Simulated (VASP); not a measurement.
A run of VASP 6.6.1 is set up as follows.

INCAR

```
ALGO = Fast
EDIFF = 1E-7
ENCUT = 520
GGA = PE
ISIF = 2
ISMEAR = 0
LASPH = T
LCHARG = F
LREAL = F
LWAVE = F
NBANDS = 20
NELM = 100
PREC = Accurate
SIGMA = 0.1
```

KPOINTS

```
k-points
0
Gamma
  16 16 10
```

The input POSCAR:

```
NbW
1.0
    1.6092084523     -2.2742083351      0.0000000000
    1.6092084523      2.2742083351      0.0000000000
    0.0000000000      0.0000000000      4.5882486742
Nb W
1 1
Direct
    0.0000000000      0.0000000000      0.0000000000
    0.5000000000      0.5000000000      0.5000000000
```

Potentials or basis: VASP PAW PBE potentials, release 64 (Nb_sv, W_sv).

The run is started by

```sh
$ cat potpaw_PBE.64/Nb_sv/POTCAR potpaw_PBE.64/W_sv/POTCAR > POTCAR
$ mpirun -np 1 vasp_std > vasp.out
```

(1) Predict the pressure.

(2) Predict the band gap on the k mesh.

## Answers

(1) 2.0 GPa.

(2) none (metal or under the smearing width).

Cost: the PBE single point behind this (2 atoms in its input) took 5.7 min on one MPI rank of Intel Xeon Platinum 8488C (Sapphire Rapids). The host was shared, so the time is rough.
